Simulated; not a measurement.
CaPb3: strain and displacement

```
Ca Pb
1.0
     4.89100    0.00000    0.00000
     0.00000    4.89100    0.00000
     0.00000    0.00000    4.89100
Ca Pb
1 3
Direct
  0.00000 0.00000 0.00000
  0.00000 0.50000 0.50000
  0.50000 0.00000 0.50000
  0.50000 0.50000 0.00000
```

Atoms are numbered in the order listed.

The cell is COD entry 5910096, as deposited and not checked against the literature; nothing was relaxed. It is an old determination, and later ones may differ.

Spin–orbit coupling is left out, though it moves levels of the heavy atoms by tenths of an eV or more.

Level of theory: DFT, LDA, all-electron LAPW, scalar-relativistic.

Sampling and basis: a Γ-centred 7×7×7 k mesh, Fermi–Dirac smearing of 0.03 eV, basis error target 1 meV/atom, no spin polarisation.

The unchanged cell is at -2.37 GPa.

In a metal, stresses and small energies carry noise from the k mesh.

x, y and z are the Cartesian axes of the cell as listed; fractional coordinates follow a strain, and an engineering shear is twice the off-diagonal strain component.

Q: With this change (equal xy, yz and zx engineering shear strains of -2 %), what becomes of the energy and stress?

A: Energy change +2 meV/atom; stress change (xx, yy, zz, yz, xz, xy) 0.04, 0.04, 0.04, 0.31, 0.31, 0.31 GPa, compression positive.

With equal xy, yz and zx engineering shear strains of -1 %: energy change under 1 meV/atom; stress change (xx, yy, zz, yz, xz, xy) 0.01, 0.01, 0.01, 0.16, 0.16, 0.16 GPa, compression positive.

Q: With this change (equal xy, yz and zx engineering shear strains of +1 %), what becomes of the energy and stress?

A: Energy change under 1 meV/atom; stress change (xx, yy, zz, yz, xz, xy) 0.01, 0.01, 0.01, -0.18, -0.18, -0.18 GPa, compression positive.

With equal xy, yz and zx engineering shear strains of +2 %: energy change +2 meV/atom; stress change (xx, yy, zz, yz, xz, xy) 0.05, 0.05, 0.05, -0.36, -0.36, -0.36 GPa, compression positive.

Cost: 5 timed runs behind this (inputs of 4 atoms) took 70 to 89 s of wall time each (median 83 s), on one thread of Arm Neoverse V1 or Intel Xeon Platinum 8488C (Sapphire Rapids). Launch command: `dft run input.yaml --threads 1 --pin off --max-ram 4096MiB --backend cpu --events-out ev --progress --plain --runs-dir out`. The hosts were shared with other jobs. The program was a development build.
